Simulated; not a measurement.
ZrTiN2 under changes of volume

One of the cells (10.980 Å³/atom); the others are scaled copies at fixed shape and fractional positions:

```xyz
4
Lattice="1.5739 0.9087 5.1182 -1.5739 0.9087 5.1182 0.0000 -1.8174 5.1182" Properties=species:S:1:pos:R:3 pbc="T T T"
Zr    0.0000    0.0000    7.6772
Ti    0.0000    0.0000    0.0000
N     0.0000    0.0000    3.9357
N     0.0000    0.0000   11.4187
```

The cell comes from a database or a generator and needn't be the stable form of this composition.

```yaml
Program: an electronic-structure code
Functional: PBE
Potentials_or_basis: built-in PAW
Cutoff: "420 eV (not typed: the program's choice for these potentials)"
k_mesh: 10 × 10 × 10
Occupations: fermi-dirac, width 0.05 eV
Spin: no spin polarisation
```

| volume (Å³/atom) | energy over the lowest point (meV/atom) | pressure (GPa) | largest force (eV/Å) |
| --- | --- | --- | --- |
| 10.321 | 22.78 | 14.7 | 0.048 |
| 10.541 | 7.19 | 8.2 | 0.104 |
| 10.760 | 0.00 | 2.4 | 0.156 |
| 10.980 | 0.34 | -2.8 | 0.203 |
| 11.200 | ? | ? | ? |
| 11.419 | 20.68 | -11.7 | 0.285 |
| 11.639 | 39.35 | -15.4 | 0.321 |

Q: What does the run at 11.200 Å³/atom give?

A: Energy over the lowest point 7.47 meV/atom; pressure -7.5 GPa; largest force 0.246 eV/Å.

Worked out: A Birch-Murnaghan fit of order 3 (a polynomial in V^(-2/3)) to the other rows has its minimum at 10.86 Å³/atom with B0 = V·E''(V) = 259 GPa and B' = 4.3 at fixed shape and positions, which overstates the stiffness. It gives 7.50 meV/atom at 11.200 Å³/atom, against the run's 7.47, and -dE/dV = -7.5 GPa, against -7.5.

Energies are extrapolated to zero smearing.

Timing: 7 timed runs behind this (PBE single point; inputs of 4 atoms) took 3.4 to 5.5 s of wall time each (median 4.8 s), on one thread of Intel Xeon at 2.3 GHz. Launch command: `dft run input.yaml --threads 1 --pin off --max-ram 3584MiB --backend cpu --events-out ev --progress --plain --runs-dir out`. The hosts were shared, and the program was a development build.
